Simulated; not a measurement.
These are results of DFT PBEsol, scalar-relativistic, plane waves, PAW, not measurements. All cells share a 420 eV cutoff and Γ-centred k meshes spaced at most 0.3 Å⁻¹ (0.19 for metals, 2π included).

All energies are static (0 K, no zero-point motion). Only the structures computed here compete, so a lower one can exist. The k mesh leaves about 4 meV/atom of noise in metals. No run is spin-polarised.

16 distinct structures were compared, and only named types are asked about.

**Question.** Which is lower for Ti, the samarium (9R) or the hcp structure, and by how much?

**Answer.** The hcp structure, by 26 meV/atom. It takes 16.7 Å³/atom against 16.8.

**Question.** Which is lower for Ti, the beta-tin or the hcp structure, and by how much?

**Answer.** The hcp structure, by 421 meV/atom. It takes 16.7 Å³/atom against 16.7.

**Question.** Which is lower for Ti, the bcc or the hcp structure, and by how much?

**Answer.** The hcp structure, by 104 meV/atom. It takes 16.7 Å³/atom against 16.5.

Time and hardware: 29 of the runs behind this (PBEsol cell relaxation) needed 1.9 s to 4.3 min of wall time each (median 25 s), on 1 to 2 threads of various Arm Neoverse and Intel Xeon processors (where recorded). Some hosts were shared, and the program was a development build.
